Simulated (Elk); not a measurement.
Turning relativity up and down in HfOs

```
Hf Os
1.0
     3.23900    0.00000    0.00000
     0.00000    3.23900    0.00000
     0.00000    0.00000    3.23900
Hf Os
1 1
Direct
  0.00000 0.00000 0.00000
  0.50000 0.50000 0.50000
```

The cell is entry 1523505 of the Crystallography Open Database, unrelaxed.

Level of theory: DFT with PBE, scalar-relativistic, in Elk 11.2.3 (with local patches); a Γ-centred 10×10×10 k mesh, Fermi–Dirac smearing of 0.054 eV, R·Kmax = 7.5, lmax = 8, sphere radii Hf 2.51, Os 2.51 bohr, no spin polarisation. all-electron APW+lo with Dirac cores.

Spin–orbit coupling is left out of the bands (the Dirac cores keep it), which matters for the heavy atoms. Elk's basis wasn't converged run by run.

The speed of light is multiplied by the factor in the first column at a fixed cell: 100 is the non-relativistic limit, and factors under 1 make relativity stronger than in nature. Core levels are depths below the Fermi level (valence top where gapped); d and s states are counted within 12 eV under the Fermi level.

```
c/c0  N(EF), interpolated DOS (states/eV/atom)  Os 4s (eV)  Os 4p splitting (eV)  centre of filled d (eV)  filled s in the sphere (e)  sphere electrons − Z, Os
 0.9                                      0.12           ?                103.46                    -2.93                        0.56                         ?
   1                                      0.14       625.4                 78.46                    -2.97                        0.51                    -1.594
   3                                      0.25       530.4                  7.00                    -3.03                        0.36                    -1.500
 100                                      0.27           ?                  0.01                    -3.09                        0.35                    -1.486
```

Question: What belongs in the row "0.9", column "sphere electrons − Z, Os"?

Answer: -1.613.

Question: Fill in "Os 4s (eV)" for the row "0.9".

Answer: 657.3.

Question: Fill in "Os 4s (eV)" for the row "100".

Answer: 520.8.

Question: One more run gave N(EF), interpolated DOS (states/eV/atom) = 0.09, Os 4s (eV) = 679.8, Os 4p splitting (eV) = 121.26, centre of filled d (eV) = -2.87, filled s in the sphere (e) = 0.60, sphere electrons − Z, Os = -1.623. By which factor was the speed of light scaled?

Answer: 0.85. The s level of the table deepens steadily as c falls, which places it among the rows.

Question: How does the Os 4p splitting scale with c?

Answer: From c/c0 = 0.9 to 3 it falls from 103.46 to 7.00 eV, a power of c^-2.24. First-order theory gives c^−2; the excess comes from higher orders in (Z/c)², which pull the p1/2 state in.

Cost: 5 timed runs behind this (inputs of 2 atoms) took 47 to 54 s of wall time each (median 52 s), on one thread of Arm Neoverse V1. Launch command: `OMP_NUM_THREADS=1 elk`. The hosts were shared with other jobs, which can slow a run.
